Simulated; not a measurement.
A run of the program is set up as follows.

Contents of input.yaml:

```yaml
crystal:
  lattice:
    - [2.98806613, 0.0, 0.0]
    - [0.0, 2.98806613, 0.0]
    - [0.0, 0.0, 2.98806613]
  atoms:
    - { symbol: Ni, position: [0.0, 0.0, 0.0] }
    - { symbol: Ti, position: [0.5, 0.5, 0.5] }
hamiltonian:
  xc: pbe
  pseudopotentials: { kind: paw }
magnetization:
  spin_polarized: true
  initial_magnetization: 0.0
  spin_locking: { lock_magnetization: hard }
kpoints:
  mp_grid: { grid: [8, 8, 8] }
scf:
  occupations: { method: fermi_dirac, width: 0.05 }
  lower_state_search: "off"
output:
  forces: true
  stress: true
  eigenvalues: true
```

Potentials or basis: built-in PAW.

The run is started by

```bash
$ dft run input.yaml --threads 2 --pin off --max-ram 5632MiB --backend cpu --events-out ev --progress --plain --runs-dir out
```

Question: Predict the pressure.

Answer: 4.0 GPa.

Caveat: the total moment is fixed, so each spin has its own Fermi level; the thresholds are loose for stress.

The PBE single point behind this (2 atoms in its input) took 1 s of wall time on 2 threads of Intel Xeon Platinum 8488C (Sapphire Rapids), with a peak memory of 0.33 GiB. The host was shared, so the time is rough. The program was a development build.
